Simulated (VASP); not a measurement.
# MgSe (P6_3mc) in VASP: single point with PBE

Aim: the single point of MgSe with PBE.

All numbers are computed with VASP 6.6.1; they aren't measurements. Logs are shortened: lines on timing, memory, paths and dates and some standing lists are left out, and cuts for length are marked.

## 1. The crystal as given

Symmetry: P6_3mc, No. 186, hexagonal system. The conventional cell has a = 4.221 Å, b = 4.221 Å, c = 6.817 Å, α = 90.00°, β = 90.00°, γ = 120.00°. Mg (site symmetry 3m) has 4 Se at 2.57 to 2.58 Å as nearest neighbours. Se (site symmetry 3m) is surrounded by 4 Mg at 2.57 to 2.58 Å.

The cell comes from a database or a generator and needn't be the stable form of this composition.

## 2. Single point, PBE

Input file INCAR:

```
PREC     = Accurate       # precision mode
ENCUT    = 520            # plane-wave cutoff, eV
EDIFF    = 1E-7           # SCF threshold, eV
ISMEAR   = -1             # smearing method
SIGMA    = 0.01           # smearing width, eV
LREAL    = F              # projectors in reciprocal space
LASPH    = T              # aspherical terms in the spheres
NELM     = 100            # most SCF steps
ALGO     = Normal         # electronic algorithm
ISIF     = 2              # what is computed and relaxed
LWAVE    = F              # write WAVECAR
LCHARG   = F              # write CHGCAR
GGA      = PE             # functional
NBANDS   = 16             # bands
```

Input file KPOINTS:

```
regular mesh
0
Gamma
  7 7 4
```

Input file POSCAR:

```
MgSe
1.0
    4.2214672133      0.0000000000      0.0000000000
   -2.1107336067      3.6558978480      0.0000000000
    0.0000000000      0.0000000000      6.8167178300
Mg Se
2 2
Direct
    0.6666666667      0.3333333333      0.4983122400
    0.3333333333      0.6666666667      0.9983122400
    0.6666666667      0.3333333333      0.8766877600
    0.3333333333      0.6666666667      0.3766877600
```

Potentials or basis: VASP PAW PBE potentials, release 64 (Mg, Se).

Started as:

```
> cat potpaw_PBE.64/Mg/POTCAR potpaw_PBE.64/Se/POTCAR > POTCAR
> mpirun -np 1 vasp_std > vasp.out
```

OUTCAR:

```text
PREC = Accurate
   ENCUT = 520
   EDIFF = 1E-7
   ISMEAR = -1
   LREAL = F
   LASPH = T
   NELM = 100
   ISIF = 2
   GGA = PE

 ion  position               nearest neighbor table
   1  0.667  0.333  0.498-   4 2.57   4 2.57   4 2.57   3 2.58
   2  0.333  0.667  0.998-   3 2.57   3 2.57   3 2.57   4 2.58
   3  0.667  0.333  0.877-   2 2.57   2 2.57   2 2.57   1 2.58
   4  0.333  0.667  0.377-   1 2.57   1 2.57   1 2.57   2 2.58

  LATTYP: Found a hexagonal cell.
 ALAT       =     4.2214672133
 C/A-ratio  =     1.6147745524

  Lattice vectors:

 A1 = (   4.2214672133,   0.0000000000,   0.0000000000)
 A2 = (  -2.1107336067,   3.6558978480,   0.0000000000)
 A3 = (   0.0000000000,   0.0000000000,   6.8167178300)

Analysis of symmetry for initial positions (statically):
=====================================================================
 Subroutine PRICEL returns:
 Original cell was already a primitive cell.

 Routine SETGRP: Setting up the symmetry group for a
 hexagonal supercell.

 Subroutine GETGRP returns: Found 12 space group operations
 (whereof  6 operations were pure point group operations)
 out of a pool of 24 trial point group operations.

The static configuration has the point symmetry C_3v.
 The point group associated with its full space group is C_6v.

Analysis of symmetry for dynamics (positions and initial velocities):
=====================================================================
 Subroutine PRICEL returns:
 Original cell was already a primitive cell.

 Routine SETGRP: Setting up the symmetry group for a
 hexagonal supercell.

 Subroutine GETGRP returns: Found 12 space group operations
 (whereof  6 operations were pure point group operations)
 out of a pool of 24 trial point group operations.

The dynamic configuration has the point symmetry C_3v.
 The point group associated with its full space group is C_6v.

 Subroutine INISYM returns: Found 12 space group operations
 (whereof  6 operations are pure point group operations),
 and found     1 'primitive' translations

----------------------------------------------------------------------------------------

                                     Primitive cell

  volume of cell :     105.2041

  direct lattice vectors                    reciprocal lattice vectors
     4.221467213  0.000000000  0.000000000     0.236884464  0.136765309  0.000000000
    -2.110733607  3.655897848  0.000000000     0.000000000  0.273530619  0.000000000
     0.000000000  0.000000000  6.816717830     0.000000000  0.000000000  0.146698165

  length of vectors
     4.221467213  4.221467213  6.816717830     0.273530619  0.273530619  0.146698165

  position of ions in fractional coordinates (direct lattice)
     0.666666667  0.333333333  0.498312240
     0.333333333  0.666666667  0.998312240
     0.666666667  0.333333333  0.876687760
     0.333333333  0.666666667  0.376687760

  ion indices of the primitive-cell ions
   primitive index   ion index
                 1           1
                 2           2
                 3           3
                 4           4

----------------------------------------------------------------------------------------

 KPOINTS: regular mesh

Automatic generation of k-mesh.
 Grid dimensions read from file:
 generate k-points for:    7    7    4

 Generating k-lattice:

  Cartesian coordinates                     Fractional coordinates (reciprocal lattice)
     0.033840638  0.019537901  0.000000000     0.142857143  0.000000000  0.000000000
     0.000000000  0.039075803  0.000000000     0.000000000  0.142857143  0.000000000
     0.000000000  0.000000000  0.036674541     0.000000000  0.000000000  0.250000000

  Length of vectors
     0.039075803  0.039075803  0.036674541

  Shift w.r.t. Gamma in fractional coordinates (k-lattice)
     0.000000000  0.000000000  0.000000000

 Subroutine IBZKPT returns following result:
 ===========================================

 Found     24 irreducible k-points:

 Following reciprocal coordinates:
            Coordinates               Weight
  0.000000  0.000000  0.000000      1.000000
  0.142857 -0.000000  0.000000      6.000000
  0.285714  0.000000  0.000000      6.000000
  0.428571  0.000000  0.000000      6.000000
  0.142857  0.142857  0.000000      6.000000
  0.285714  0.142857  0.000000     12.000000
[... 16 lines left out ...]
  0.428571  0.142857  0.500000      6.000000
  0.285714  0.285714  0.500000      6.000000
   k-points           NKPTS =     24   k-points in BZ     NKDIM =     24   number of bands    NBANDS=     16
   number of dos      NEDOS =    301   number of ions     NIONS =      4
   total plane-waves  NPLWV =  55296
   dimension x,y,z NGX =    32 NGY =   32 NGZ =   54
   dimension x,y,z NGXF=    64 NGYF=   64 NGZF=  108
   ions per type =               2   2
   NGX,Y,Z   is equivalent  to a cutoff of  12.60, 12.60, 13.17 a.u.
   NGXF,Y,Z  is equivalent  to a cutoff of  25.20, 25.20, 26.34 a.u.
 SYSTEM =  unknown system
   PREC   = accura    normal or accurate (medium, high low for compatibility)
   ISTART =      0    job   : 0-new  1-cont  2-samecut
   ICHARG =      2    charge: 1-file 2-atom 10-const
   ISPIN  =      1    spin polarized calculation?
   LNONCOLLINEAR =      F non collinear calculations
   LSORBIT =      F    spin-orbit coupling
   LASPH  =      T    aspherical Exc in radial PAW
   ENCUT  =  520.0 eV  38.22 Ry    6.18 a.u.   7.85  7.85 12.67*2*pi/ulx,y,z
   NELM   =    100;   NELMIN=  2; NELMDL= -5     # of ELM steps
   EDIFF  = 0.1E-06   stopping-criterion for ELM
   LREAL  =      F    real-space projection
   EDIFFG = 0.1E-05   stopping-criterion for IOM
   NSW    =      0    number of steps for IOM
   IBRION =     -1    ionic relax: 0-MD 1-quasi-New 2-CG
   NFREE  =      0    steps in history (QN), initial steepest desc. (CG)
   ISIF   =      2    stress and relaxation
   ISYM   =      2    0-nonsym 1-usesym 2-fastsym
   POTIM  = 0.5000    time-step for ionic-motion
   TEBEG  =    0.0;   TEEND  =   0.0 temperature during run
   PSTRESS=    0.0 pullay stress
   NELECT =      16.0000    total number of electrons
   NUPDOWN=      -1.0000    fix difference up-down
   EMIN   =  10.00;   EMAX   =-10.00  energy-range for DOS
   EFERMI =   0.00;   METHOD = LEGACY
   ISMEAR =    -1;   SIGMA  =   0.01  broadening in eV -4-tet -1-fermi 0-gaus
   EFERMI_NEDOS =   21; number of points for ismear=-14 and -15
   IALGO  =     38    algorithm
   IMIX   =      4    mixing-type and parameters
     AMIX     =   0.40;   BMIX     =  1.00
     AMIX_MAG =   1.60;   BMIX_MAG =  1.00
  volume/ion in A,a.u.               =      26.30       177.49
  Fermi-wavevector in a.u.,A,eV,Ry     =   0.873851  1.651338 10.389613  0.763615
  Thomas-Fermi vector in A             =   1.993299
   LORBIT       =      0    0 simple, 1 ext, 2 COOP (PROOUT), +10 PAW based schemes
   GGA     = PE    functional components
   LHFCALC =     F    Hartree Fock is set to
   AEXX    =    0.0000 exact exchange contribution
   IVDW    =     0    specifies the selected vdW correction
   LEPSILON=     F    determine dielectric tensor
   LRPA    =     F    only Hartree local field effects (RPA)
 non-spin polarized calculation
  energy-cutoff  :      520.00
  volume of cell :      105.20
 maximum number of plane-waves:      2860
 NGX is ok and might be reduce to    32
   NGX = 15   NGY = 15   NGZ = 25

 number of electron      16.0000000 magnetization

 Free energy of the ion-electron system (eV)
  ---------------------------------------------------
  ext. energy  EPLUGINS =         0.00000000
  ---------------------------------------------------
  free energy    TOTEN  =       -15.05219646 eV

  energy without entropy =      -15.05219646  energy(sigma->0) =      -15.05219646

 E-fermi :   0.9551     XC(G=0):  -8.1719

 val. band max:        0.7273593745   @ k =   0.0000   0.0000   0.0000
 cond. band min:       3.3857968610   @ k =   0.0000   0.0000   0.0000
 fundamental gap:      2.6584374865
 Fermi energy:         0.9551388770

 k-point     1 :       0.0000    0.0000    0.0000
  band No.  band energies     occupation
      1     -10.9408      2.00000
      2     -10.3615      2.00000
      3      -2.5241      2.00000
      4       0.2274      2.00000
      5       0.2274      2.00000
      6       0.6667      2.00000
[... 8 lines left out ...]
     15       8.5454      0.00000
     16       9.4616      0.00000

 k-point     2 :       0.1429   -0.0000    0.0000
  band No.  band energies     occupation
      1     -10.8578      2.00000
      2     -10.3199      2.00000
      3      -2.3757      2.00000
      4      -0.4141      2.00000
      5      -0.0543      2.00000
      6       0.0587      2.00000
[... 8 lines left out ...]
     15       8.4814      0.00000
     16       8.8945      0.00000

 k-point     3 :       0.2857    0.0000    0.0000
  band No.  band energies     occupation
      1     -10.6478      2.00000
      2     -10.2349      2.00000
      3      -2.0016      2.00000
      4      -1.4462      2.00000
      5      -1.0565      2.00000
      6      -0.2479      2.00000
[... 8 lines left out ...]
     15       8.7854      0.00000
     16       9.6931      0.00000

 k-point     4 :       0.4286    0.0000    0.0000
  band No.  band energies     occupation
      1     -10.4330      2.00000
      2     -10.1965      2.00000
      3      -2.2272      2.00000
      4      -1.7232      2.00000
      5      -1.3039      2.00000
      6      -0.4529      2.00000
[... 8 lines left out ...]
     15       9.2173      0.00000
     16      10.6298      0.00000
[... 324 lines left out ...]
 k-point    22 :       0.2857    0.1429    0.5000
  band No.  band energies     occupation
      1     -10.3462      2.00000
      2     -10.3462      2.00000
      3      -2.0991      2.00000
      4      -2.0991      2.00000
      5      -0.4977      2.00000
      6      -0.4977      2.00000
[... 8 lines left out ...]
     15       9.1646      0.00000
     16       9.1646      0.00000

 k-point    23 :       0.4286    0.1429    0.5000
  band No.  band energies     occupation
      1     -10.2766      2.00000
      2     -10.2766      2.00000
      3      -2.3155      2.00000
      4      -2.3155      2.00000
      5      -0.6525      2.00000
      6      -0.6525      2.00000
[... 8 lines left out ...]
     15      10.1753      0.00000
     16      10.1753      0.00000

 k-point    24 :       0.2857    0.2857    0.5000
  band No.  band energies     occupation
      1     -10.2602      2.00000
      2     -10.2602      2.00000
      3      -2.1543      2.00000
      4      -2.1543      2.00000
      5      -1.0819      2.00000
      6      -1.0819      2.00000
[... 8 lines left out ...]
     15       9.1346      0.00000
     16       9.1346      0.00000

------------------------ aborting loop because EDIFF is reached ----------------------------------------

  FORCE on cell =-STRESS in cart. coord.  units (eV):
  Direction    XX          YY          ZZ          XY          YZ          ZX
  --------------------------------------------------------------------------------------
  -------------------------------------------------------------------------------------
  Total        0.7096029      0.7096029      0.6948689     -0.0000000      0.0000000      0.0000000
  in kB       10.8067017     10.8067017     10.5823150     -0.0000000      0.0000000      0.0000000
  external PRESSURE =      10.7319062 kB  Pullay stress =       0.0000000 kB

 VOLUME and BASIS-vectors are now :
 -----------------------------------------------------------------------------
  energy-cutoff  :      520.00
  volume of cell :      105.20
      direct lattice vectors                 reciprocal lattice vectors
     4.221467213  0.000000000  0.000000000     0.236884464  0.136765309  0.000000000
    -2.110733607  3.655897848  0.000000000     0.000000000  0.273530619  0.000000000
     0.000000000  0.000000000  6.816717830     0.000000000  0.000000000  0.146698165

 POSITION                                       TOTAL-FORCE (eV/Angst)
 -----------------------------------------------------------------------------------
      2.11073      1.21863      3.39685        -0.000000      0.000000     -0.010229
     -0.00000      2.43727      6.80521         0.000000      0.000000     -0.010229
      2.11073      1.21863      5.97613        -0.000000      0.000000      0.010229
     -0.00000      2.43727      2.56777        -0.000000     -0.000000      0.010229
 -----------------------------------------------------------------------------------
    total drift:                               -0.000000     -0.000000     -0.000298

  FREE ENERGIE OF THE ION-ELECTRON SYSTEM (eV)
  ---------------------------------------------------
  free  energy   TOTEN  =       -15.0521964629 eV

  energy  without entropy=      -15.0521964629  energy(sigma->0) =      -15.05219646
```

Wall time 33 s (1 thread of Intel Xeon Platinum 8375C at 2.90GHz (Ice Lake), shared host); peak memory 0.23 GiB.

What came out:

| Property | Result |
| --- | --- |
| Free energy | -15.0522 eV |
| Pressure | 1.1 GPa |
| Largest force | 0.010 eV/Å |
| Band gap on the k mesh | 2.66 eV, direct |

Forces on the atoms (eV/Å):
```
Mg   0.000  0.000 -0.010
Mg   0.000  0.000 -0.010
Se   0.000  0.000  0.010
Se   0.000  0.000  0.010
```
